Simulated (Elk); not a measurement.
Crystal: Na2S.

```
S Na
1.0
     0.00000    3.27350    3.27350
     3.27350    0.00000    3.27350
     3.27350    3.27350    0.00000
S Na
1 2
Direct
  0.00000 0.00000 0.00000
  0.75000 0.75000 0.75000
  0.25000 0.25000 0.25000
```

Base run:

```yaml
Program: Elk 11.2.3 (patched build)
Functional: PBEsol
Potentials_or_basis: APW+lo
rgkmax: 8
k_mesh: 7 × 7 × 7
Occupations: fermi-dirac, width 0.05 eV
Spin: no spin polarisation
```

Its results: band gap on the k mesh 2.36 eV, direct.

Problem. The run is repeated on the same cell with these changes: functional from PBEsol to LDA. What comes out?

Solution. Band gap on the k mesh 2.24 eV, direct.

Not every run made on this cell is shown here.

Timing: of two timed runs behind this (inputs of 3 atoms), the shorter took 5.3 s of wall time and the longer 6 s, on 8 threads of AMD EPYC 9R45 (Zen 5). The hosts were shared, so the times are rough.
